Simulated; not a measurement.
WC: equation of state with r2SCAN

WC:

```
W C
1.0
     0.00000    2.19268    2.19268
     2.19268    0.00000    2.19268
     2.19268    2.19268    0.00000
W C
1 1
Cartesian
  0.0000 0.0000 0.0000
  2.1927 2.1927 2.1927
```

Measurements of this composition are mostly on another form, of space group No. 187.

* Program: an electronic-structure code
* Task: equation of state
* Functional: r2SCAN
* Potentials or basis: all-electron LAPW, scalar-relativistic
* Basis error allowed: 0.001 eV/atom
* k mesh: 10 × 10 × 10
* Occupations: fermi-dirac, width 0.05 eV
* Spin: no spin polarisation

```
Equilibrium volume                      : 10.39 Å³/atom
Bulk modulus                            : 380 GPa
Pressure derivative of the bulk modulus : 4.3
```

Energy against volume, from the lowest point:
```csv
volume (Å³/atom),energy (meV/atom)
9.910,28.33
10.120,8.33
10.331,0.00
10.542,2.14
10.753,13.70
10.964,33.73
11.175,61.37
```

All runs of the series together: 3 min on 1 thread of AMD EPYC 7R43 64-Core Processor (Zen 3) (shared host).

Spin-orbit coupling is left out, which matters for the levels of W.
